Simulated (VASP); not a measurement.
# TePd: single point with HSE06

Crystal: TePd.

```
CELL_PARAMETERS angstrom
4.15210 0.00000 0.00000
-2.07605 3.59582 0.00000
0.00000 0.00000 5.67190
ATOMIC_POSITIONS crystal
Pd 0.00000 0.00000 0.00000
Pd 0.00000 0.00000 0.50000
Te 0.33333 0.66667 0.25000
Te 0.66667 0.33333 0.75000
```

```
Program             : VASP 6.6.1
Task                : single point
Functional          : HSE06
Potentials or basis : VASP PAW PBE potentials, release 64 (Pd, Te)
Cutoff              : 450 eV
k mesh              : 4 × 4 × 3
Occupations         : gaussian, width 0.05 eV
Spin                : collinear spin, antiferromagnetic start
Starting moments    : [0.5, -0.5, 0.0, 0.0] μB
```

```
Pressure                                              : 0.9 GPa
Band gap on the k mesh                                : none (metal or under the smearing width)
Net moment                                            : 0.00 μB per cell
Valence electrons inside the program's atomic spheres : Pd 9.64; Te 3.37
```

Stress tensor (GPa, compression positive):
```
0.81 0.00 0.00
0.00 0.81 0.00
0.00 0.00 1.10
```

Levels at points of the mesh, in eV from the Fermi level:
Spin up:
| k point | band 14 | band 15 | band 16 | band 17 | band 18 | band 19 |
| --- | --- | --- | --- | --- | --- | --- |
| (0.00, 0.00, 0.00) | -1.16 | -0.64 | 0.72 | 2.09 | 2.09 | 2.80 |
| (0.50, 0.00, 0.00) | -2.84 | -2.79 | -1.83 | 1.06 | 2.65 | 4.54 |
Spin down:
| k point | band 14 | band 15 | band 16 | band 17 | band 18 | band 19 |
| --- | --- | --- | --- | --- | --- | --- |
| (0.00, 0.00, 0.00) | -1.16 | -0.64 | 0.72 | 2.09 | 2.09 | 2.80 |
| (0.50, 0.00, 0.00) | -2.84 | -2.79 | -1.83 | 1.06 | 2.65 | 4.54 |

Wall time 10 min on 1 thread of Intel(R) Xeon(R) 6975P-C (Granite Rapids), with other jobs on the host, peak memory 0.32 GiB.

Caveat: the k mesh is coarse (spacing up to 0.44 Å⁻¹), so the values aren't converged, least of all with exact exchange; the PAW data sets were made with another functional, which shifts forces and pressure a little. The run has no spin-orbit coupling, so splittings on Te are missing.
